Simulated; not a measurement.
# Band structure of LaNi

```
La Ni
1.0
     1.90498   -5.45214    0.00000
     1.90498    5.45214    0.00000
     0.00000    0.00000    4.36346
La Ni
2 2
Direct
  0.86654 0.13346 0.75000
  0.13346 0.86654 0.25000
  0.57280 0.42720 0.75000
  0.42720 0.57280 0.25000
```

Atoms are numbered in the order listed.

Structure from Materials Project entry mp-1064719 (possibly hypothetical), not relaxed further.

Spin polarisation is left out, and whether a magnetic state lies lower isn't shown here.

Spin–orbit coupling is left out, though it moves levels of the heavy atoms by tenths of an eV or more.

Computed with DFT, PBE, all-electron LAPW, scalar-relativistic.

Numerical set-up: a Γ-centred 10×10×8 k mesh, Fermi–Dirac smearing of 0.05 eV, basis error target 0.5 meV/atom, no spin polarisation.

Points in fractions of the reciprocal vectors of this cell: Γ (0, 0, 0), Y (-0.5, 0.5, 0), C0 (-0.281, 0.719, 0), Σ0 (0.281, 0.281, 0), Z (0, 0, 0.5), A0 (0.281, 0.281, 0.5), E0 (-0.281, 0.719, 0.5), T (-0.5, 0.5, 0.5). The path joins them by straight lines in the order Γ–Y–C0–Σ0–Γ–Z–A0–E0–T; legs that retrace an earlier one aren't tabulated. Energies are in eV from the Fermi level.

Problem. List the levels at A0 between -8 and 2 eV.

Solution. -3.48 (×2), -2.21 (×2), -1.70 (×2), -1.42 (×2), -1.40 (×2), -1.23 (×2), 0.08 (×2), 0.70 (×2), 1.75 (×2).

Problem. List the levels at Z between -8 and 2 eV.

Solution. -2.89 (×2), -2.45 (×2), -2.02 (×2), -1.84 (×2), -1.42 (×2), -1.12 (×2), 0.25 (×2), 1.11 (×2), 1.17 (×2).

Problem. List the levels at Γ between -8 and 2 eV.

Solution. -5.09, -3.44, -2.69, -2.61, -2.51, -2.32, -1.89, -1.54, -1.39, -1.33, -1.27, -1.21, 0.61, 0.92, 1.27, 1.71, 1.81, 1.82.

Problem. What is the band gap?

Solution. none: bands cross the Fermi level, a metal.

The run behind this (4 atoms in its input) took 6.4 min (wall time) on one thread (processor not recorded). The program was a development build.
